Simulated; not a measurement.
A vibration from a frozen displacement in Al2O3

Method: DFT PBEsol, scalar-relativistic, plane waves, PAW. The runs took a 420 eV cutoff, a Γ-centred 12×12×4 mesh and Gaussian smearing (0.05 eV). No spin polarisation. Energies are free energies at this smearing, counted from the undisturbed cell; pressure is positive in compression.

Reference structure (relaxed at this level; this form isn't the usual structure):

```
Al O
1.0
     2.86231    0.00000    0.00000
    -1.43115    2.47883    0.00000
     0.00000    0.00000    9.31962
Al O
2 3
Cartesian
  1.4312 2.4788 1.3864
  1.4312 2.4788 7.9332
  0.0000 1.6526 2.0650
  1.4312 0.8263 0.0000
  0.0000 1.6526 7.2546
```

The cell holds layers and no dispersion correction was added, so their binding is poorly described.

Atom 1 (Al) is moved by x along the Cartesian unit vector (0.000, -0.766, -0.643); the cell and all other atoms stay fixed. The cell's volume is 66.12 Å³; the moved atoms weigh 26.982 u together and the others 74.979 u.

| x (Å) | ΔE (meV/cell) | total force on the moved atoms along the move (eV/Å) | pressure (GPa) |
| --- | --- | --- | --- |
| -0.3000 | 1346.16 | 11.1066 | 7.8487 |
| -0.2250 | 675.29 | 6.9948 | 4.3473 |
| -0.1500 | 269.99 | 3.9648 | 2.0502 |
| -0.0750 | 61.28 | 1.7093 | 0.6657 |
| 0.0000 | 0.00 | -0.0001 | -0.0138 |
| 0.0750 | 52.25 | -1.3460 | -0.1371 |
| 0.1500 | 196.70 | -2.4833 | 0.2001 |
| 0.2250 | 423.05 | -3.5526 | 0.9534 |
| 0.2625 | 566.54 | -4.1049 | 1.4866 |
| 0.3000 | 731.36 | -4.6929 | 2.1314 |

**Question.** What frequency belongs to this motion?

**Answer.** The force constant is k = −dF/dx = 20.369 eV/Å², from the parabola through x = -0.0750, 0 and 0.0750. In every cell the moved atoms swing against the rest, so the mass is μ = m₁m₂/(m₁ + m₂) = 19.841 u, and ν̃ = 521.5 cm⁻¹ × √(|k|/μ) = 528 cm⁻¹. The pattern needn't be a normal mode: ν̃² is then a weighted mean of the squared nonzero frequencies at the zone centre of this cell, taken without macroscopic field, so it lies between the lowest and the highest of them.

**Question.** How far does the harmonic law reach?

**Answer.** At x = -0.300 Å, kx²/2 = 916.59 meV against the computed 1346.16 meV (+46.9 %): the well stiffens in this direction at large amplitude.

Cost: 10 runs of about 3.1 core-minutes in all, on Intel Xeon Platinum 8259CL (Skylake/Cascade Lake) (shared hosts).